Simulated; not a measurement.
**Strain response of InRh**

Theory: DFT PBEsol, scalar-relativistic, plane waves, PAW. Run with 420 eV cutoff, 16×16×16 k-mesh, Gaussian smearing of 0.10 eV, no spin polarisation.

Starting point, cell and atoms relaxed:

```xyz
2
Lattice="3.1892 0.0000 0.0000 0.0000 3.1892 0.0000 0.0000 0.0000 3.1892" Properties=species:S:1:pos:R:3 pbc="T T T"
In    1.5946    1.5946    1.5946
Rh    0.0000    0.0000    0.0000
```

Deformation: all cell vectors scaled alike, the atoms relaxed, all within the symmetry that the strain leaves. Energies are extrapolated to zero smearing.

| strain (%) | ΔE (meV/atom) | a (Å) | b (Å) | c (Å) |
| --- | --- | --- | --- | --- |
| -6.0 | 367.0 | 2.998 | 2.998 | 2.998 |
| -4.0 | 149.6 | 3.062 | 3.062 | 3.062 |
| -2.0 | 34.3 | 3.125 | 3.125 | 3.125 |
| +0.0 | 0.0 | 3.189 | 3.189 | 3.189 |
| +2.0 | 29.5 | 3.253 | 3.253 | 3.253 |
| +4.0 | 108.6 | 3.317 | 3.317 | 3.317 |
| +6.0 | 225.1 | 3.381 | 3.381 | 3.381 |

(1) What stiffness (1/V) d²E/dε² at zero strain does a cubic fit over all points give?

Answers

(1) A cubic fit gives (1/V) d²E/dε² = 1628 GPa at zero strain (nine times the bulk modulus at fixed shape).

Timing: 7 of the runs behind this (PBEsol single point; inputs of 2 atoms) needed 5.1 to 7.3 s of wall time each (median 5.8 s), on one thread of Arm Neoverse V1. Launch command: `dft run input.yaml --threads 1 --pin off --max-ram 2560MiB --backend cpu --events-out ev --progress --plain --runs-dir out`. The hosts were shared, so the times are rough. The program was a development build.
